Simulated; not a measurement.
**TiPd: the effect of functional**

The system is TiPd.

```
Pd Ti
1.0
     2.75725    0.00000    0.00000
     0.00000    2.75725    0.00000
     0.00000    0.00000    3.78685
Pd Ti
1 1
Direct
  0.50000 0.50000 0.50000
  0.00000 0.00000 0.00000
```

The cell comes from a database or a generator and needn't be the stable form of this composition.

The cell isn't the ideal one: volume scaled by 0.94.

Alike in all runs:

* Program: an electronic-structure code
* Task: single point
* Potentials or basis: all-electron LAPW, scalar-relativistic
* Cutoff: 265 eV (chosen from the basis error)
* Basis error allowed: 0.001 eV/atom
* k mesh: 9 × 9 × 7
* Occupations: fermi-dirac, width 0.05 eV
* Spin: no spin polarisation

| functional | pressure (GPa) |
| --- | --- |
| LDA | 1.6 |
| PBEsol | ? |
| r2SCAN | 11.8 |

Question: What does the run with functional PBEsol give?

Answer: Pressure 7.3 GPa.

Timing: 3 timed runs behind this (inputs of 2 atoms) took 22 to 29 s of wall time each, on one thread of Intel Xeon at 2.7 GHz. The hosts were shared, and the program was a development build.
